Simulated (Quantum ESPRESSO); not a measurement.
# HfS2: phonons with LDA

Crystal: HfS2.

```
Hf S
1.0
     3.63966    0.00000    0.00000
    -1.81983    3.15204    0.00000
     0.00000    0.00000    6.05556
Hf S
1 2
Direct
  0.00000 0.00000 0.00000
  0.33333 0.66667 0.23605
  0.66667 0.33333 0.76395
```

The cell is a database's computed one.

```json
{"Program": "Quantum ESPRESSO 7.5", "Task": "phonons", "Functional": "LDA", "Potentials or basis": "PseudoDojo 0.4.1 SR LDA standard", "Cutoff": "789 eV", "Density cutoff": "3157 eV", "k mesh": "6 × 6 × 4, shifted", "Occupations": "fermi-dirac, width 0.05 eV", "Spin": "no spin polarisation", "Form of the LDA correlation": "PW92", "Mixing beta": "0.5", "Most SCF iterations": "120", "SCF threshold": "6e-10 Ry"}
```

| Quantity | Value |
| --- | --- |
| Pressure after relaxing | -3.0 GPa |
| Electronic dielectric tensor (diagonal) | 12.08, 12.08, 4.62 |
| Born charges (mean of the diagonal) | Hf +5.55; S -2.91 e |
| Highest phonon frequency at Γ, LO-TO splitting left out | 314 cm⁻¹ |
| Static dielectric tensor (diagonal) | 57.31, 57.31, 5.14 |

Stress tensor (GPa, compression positive):
```
-3.86  0.00  0.00
 0.00 -3.86  0.00
 0.00  0.00 -1.38
```

The path:
```
step  energy change (eV)  largest force (eV/Å)  pressure (GPa)
   1              0.0000                0.3107           -4.54
   2             -0.0035                0.2378           -4.19
   3             -0.0063                0.1573           -3.80
   4             -0.0083                0.0356           -3.21
   5             -0.0084                0.0002           -3.03
   6             -0.0084                0.0001           -3.03
```

Final structure:
```
Hf S
1.0
     3.63966    0.00000    0.00000
    -1.81983    3.15204    0.00000
     0.00000    0.00000    6.05556
Hf S
1 2
Direct
  0.00000 0.00000 0.00000
  0.33333 0.66667 0.23158
  0.66667 0.33333 0.76842
```

Levels at points of the mesh, in eV from the valence-band top:
```
           k point  band 8  band 9  band 10  band 11  band 12  band 13  band 14  band 15  band 16  band 17
(0.00, 0.00, 0.12)   -2.83   -2.83    -0.25     0.00     0.00     1.92     1.92     2.76     5.54     5.76
```

Phonon frequencies in cm⁻¹ (negative: imaginary):
| q point | frequencies |
| --- | --- |
| (0.000, 0.000, 0.000) | 1 2 2 138 138 261 261 293 314 |

Electronic dielectric tensor:
```
12.08  0.00  0.00
 0.00 12.08  0.00
 0.00  0.00  4.62
```

Born effective charge tensors (e):
atom 1, Hf
```
7.47 0.00 0.00
0.00 7.47 0.00
0.00 0.00 1.73
```
atom 2, S
```
-3.93  0.00  0.00
 0.00 -3.93  0.00
 0.00  0.00 -0.86
```
atom 3, S
```
-3.93  0.00  0.00
 0.00 -3.93  0.00
 0.00  0.00 -0.86
```

Optical modes at Γ, degenerate ones joined, polar ones without the macroscopic field:
```
cm⁻¹  components  symmetry  active in  IR intensity, summed ((D/Å)²/amu)
 138           2        Eu         IR                              56.46
 261           2        Eg      Raman                               0.00
 293           1       A2u         IR                               1.46
 314           1       A1g      Raman                               0.00
```

Zone-centre frequencies without and with the macroscopic field along z (cm⁻¹):
|  | optical modes in rising order |
| --- | --- |
| without | 138 138 261 261 293 314 |
| with the field | 138 138 261 261 309 314 |

Static dielectric tensor, electrons and zone-centre modes:
```
57.31  0.00  0.00
 0.00 57.31  0.00
 0.00  0.00  5.14
```

It took 7.5 min on 1 thread of AMD EPYC 7R13 Processor (Zen 3), on a shared host, peak memory 0.1 GiB.

Caveat: the mesh is thin for the dielectric tensor, Born charges and intensities, which usually come out too large; the cell is more than 3 GPa from zero pressure, which shifts response properties; the Born charges break their sum rule by 0.26 e, a sign of too thin a mesh. Spin-orbit coupling is left out, which matters for the levels of Hf.
